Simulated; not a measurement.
## Varying the input for SrGaSiH

The reference input for the program (plane-wave DFT with PAW):

```yaml
crystal:
  lattice:
    - [4.1880995698, 0.0, 0.0]
    - [-2.0940497849, 3.627000621, 0.0]
    - [0.0, 0.0, 5.0025]
  atoms:
    - { symbol: Sr, position: [0.0, 0.0, 0.0] }
    - { symbol: Ga, position: [0.6666666667, 0.3333333333, 0.5494] }
    - { symbol: Si, position: [0.3333333333, 0.6666666667, 0.4444] }
    - { symbol: H, position: [0.6666666667, 0.3333333333, 0.9031] }
basis:
  ecutwfc: 420
kpoints:
  mp_grid: { grid: [6, 6, 4] }
hamiltonian:
  xc: pbe
scf:
  occupations: { method: gaussian, width: 0.1 }
output:
  forces: true
  stress: true
  eigenvalues: true
```

Command:

```bash
dft run input.yaml --threads 1 --pin off --max-ram 1331MiB --backend cpu --events-out ev --progress --plain --runs-dir out
```

The run converges in 7 SCF iterations on 24 irreducible k-points: pressure 0.01 GPa, largest force 0.011 eV/Å, gap on the sampled k-points 0.47 eV.

Settings here are deliberately varied, not converged. Each trial's input is given as a difference from the reference's; energies are extrapolated to zero smearing where there is one, and pressure is positive in compression. Charged cells sit in a uniform background, and their pressures hang on that convention.

Trial 1:

```diff
+total_charge: -0.5
 basis:
-  ecutwfc: 420
+  ecutwfc: 60
+  ecutrho_ratio: 2
 kpoints:
-  mp_grid: { grid: [6, 6, 4] }
+  mp_grid: { grid: [3, 3, 4], shift: [0.25, 0.25, 0.25] }
 hamiltonian:
-  xc: pbe
+  xc: r2scan
 scf:
-  occupations: { method: gaussian, width: 0.1 }
+  occupations: { method: methfessel_paxton }
+  max_iter: 80
+  convergence: { dr2_threshold: "1e-10 eV" }
```

It warns that the cutoff lies under the recommended one, 500 eV for these potentials; that the mesh lowers the symmetry. The run stops unconverged after 80 SCF iterations:

```text
Error: did not converge after 80 iterations: dr2 = 6.11e-9 (threshold 1.00e-10), under the density mixer `msr1`, which `scf.mixing.algorithm: auto` chose by the deck's other keys (type `scf.mixing.algorithm: msr1` to keep it); raise `scf.max_iter`, which need not help a stalled SCF …
```

Trial 2:

```diff
-basis:
-  ecutwfc: 420
+basis: {}
 scf:
-  occupations: { method: gaussian, width: 0.1 }
+  occupations: { method: fermi_dirac, width: 0.36 }
+  convergence: { dr2_threshold: "1e-12 eV" }
+accuracy: medium
```

The run converges in 12 SCF iterations on 24 irreducible k-points: energy 14.0 meV per atom above the reference, pressure 0.28 GPa, largest force 0.092 eV/Å.

Trial 3:

```diff
 basis:
-  ecutwfc: 420
+  ecutwfc: "12 Ha"
+magnetization:
+  spin_polarized: true
+  initial_magnetization: 2.0
+  spin_locking: { lock_magnetization: hard }
```

The run converges in 10 SCF iterations on 24 irreducible k-points: energy 550 meV per atom above the reference, pressure 3.40 GPa, largest force 0.756 eV/Å, no gap, cell moment 2.00 μB. It warns that the cutoff lies under the recommended one, 420 eV for these potentials; that the SCF threshold is loose for the stress.

Trial 4:

```diff
 crystal:
   atoms:
-    - { symbol: Sr, position: [0.0, 0.0, 0.0] }
+    - { symbol: Sr, position: [0.0275709906, 0.0551419812, 0.0] }
 basis:
-  ecutwfc: 420
+  ecutwfc: high
 kpoints:
-  mp_grid: { grid: [6, 6, 4] }
+  mp_grid: { grid: [3, 3, 2] }
 scf:
+  max_iter: 80
+  convergence: { dr2_threshold: "1e-7 eV" }
+accuracy: medium
+md:
+  timestep: 1.0
+  n_steps: 3
+  ensemble: nve
+  temperature: 100
+  initial_velocities: maxwell_boltzmann
+  seed: 22
```

The program refuses the input:

```text
Error: YAML parse error: error: line 12 column 12: expected `<number> [<unit>]`, got `high`
```

Trial 5:

```diff
 scf:
+  n_extra_bands: 1
```

The run converges in 7 SCF iterations on 24 irreducible k-points: the reference's energy to 0.01 meV per atom, pressure 0.01 GPa, largest force 0.011 eV/Å, gap on the sampled k-points 0.47 eV.

Trial 6:

```diff
 crystal:
   lattice:
-    - [4.188099569785, 0.0, 0.0]
-    - [-2.094049784893, 3.627000621013, 0.0]
-    - [0.0, 0.0, 5.0025]
+    - [4.188099569785, 0.0, 0.0]
+    - [-2.094049784893, 3.627000621013, 0.0]
+    - [2.094049784893, 3.627000621013, 0.0]
 scf:
-  occupations: { method: gaussian, width: 0.1 }
+  occupations: { method: explicit }
+  max_iter: 92
+accuracy: medium
```

The program refuses the input:

```text
Error: invalid value for `scf.occupations.values`: required for method: explicit
```

Next try, with these keys changed back:

```diff
 scf:
-  occupations: { method: explicit }
+  occupations: { method: gaussian, width: 0.1 }
```

The program refuses the input:

```text
Error: invalid value for `crystal.lattice`: the lattice is degenerate (Ω = 0 Å³): its volume is under 1e-10 Å³
```

Next try, with these keys changed back:

```diff
 crystal:
   lattice:
-    - [4.1880995698, 0.0, 0.0]
-    - [-2.0940497849, 3.627000621, 0.0]
-    - [2.094049784893, 3.627000621013, 0.0]
+    - [4.1880995698, 0.0, 0.0]
+    - [-2.0940497849, 3.627000621, 0.0]
+    - [0.0, 0.0, 5.0025]
```

The run converges in 7 SCF iterations on 24 irreducible k-points: the reference's energy to 0.01 meV per atom, pressure 0.01 GPa, largest force 0.011 eV/Å, gap on the sampled k-points 0.47 eV.

Trial 7 (volume scaled):

```diff
 crystal:
   lattice:
-    - [4.1880995698, 0.0, 0.0]
-    - [-2.0940497849, 3.627000621, 0.0]
-    - [0.0, 0.0, 5.0025]
+    - [4.2158361368, 0.0, 0.0]
+    - [-2.1079180684, 3.6510211927, 0.0]
+    - [0.0, 0.0, 5.0356301046]
 kpoints:
-  mp_grid: { grid: [6, 6, 4] }
+  mp_grid: { grid: [3, 3, 1] }
 hamiltonian:
-  xc: pbe
+  xc: pbesol
 scf:
+  convergence: { dr2_threshold: "1e-13 eV" }
```

The run converges in 12 SCF iterations on 3 irreducible k-points: pressure -2.49 GPa, largest force 0.249 eV/Å, gap on the sampled k-points 1.32 eV.

Trial 8:

```diff
 kpoints:
-  mp_grid: { grid: [6, 6, 4] }
+  mp_grid: { grid: [3, 3, 2], shift: [0, 0, 0.5] }
 scf:
+  n_extra_bands: 20
```

The run converges in 7 SCF iterations on 4 irreducible k-points: energy 76.9 meV per atom above the reference, pressure 0.05 GPa, largest force 0.085 eV/Å, gap on the sampled k-points 1.25 eV.

Trial 9 (volume scaled):

```diff
 crystal:
   lattice:
-    - [4.1880995698, 0.0, 0.0]
-    - [-2.0940497849, 3.627000621, 0.0]
-    - [0.0, 0.0, 5.0025]
+    - [4.4381228409, 0.0, 0.0]
+    - [-2.2190614204, 3.8435271253, 0.0]
+    - [0.0, 0.0, 5.3011417569]
 scf:
-  occupations: { method: gaussian, width: 0.1 }
+  occupations: { method: fermi_dirac, width: "100 K" }
```

The run converges in 7 SCF iterations on 24 irreducible k-points: energy 87.9 meV per atom above the reference, pressure -6.66 GPa, largest force 0.244 eV/Å, gap on the sampled k-points 0.11 eV.

Trial 10:

```diff
 basis:
-  ecutwfc: 420
+  ecutwfc: "15 Ry"
 kpoints:
-  mp_grid: { grid: [6, 6, 4] }
+  mp_grid: { kspacing: 0.38 }
 scf:
+  n_extra_bands: 0
+  max_iter: 56
```

The program refuses the input:

```text
Error: inconsistent input (scf.n_extra_bands, scf.occupations.method): n_bands = 14 leaves no empty band above the 14 bands per channel that the deck's 28 electrons occupy, and the occupations search for the Fermi level (a smearing at a finite width, or tetrahedra): a level found among occupied bands alone can fill a metal as an insulator …
```

Next try, with these keys changed back:

```diff
 scf:
-  n_extra_bands: 0
```

The run converges in 7 SCF iterations on 17 irreducible k-points: energy 1.93 eV per atom above the reference, pressure 0.20 GPa (unreliable at so low a cutoff), largest force 0.224 eV/Å (unreliable too), gap on the sampled k-points 0.58 eV. It warns that the cutoff lies under the recommended one, 420 eV for these potentials.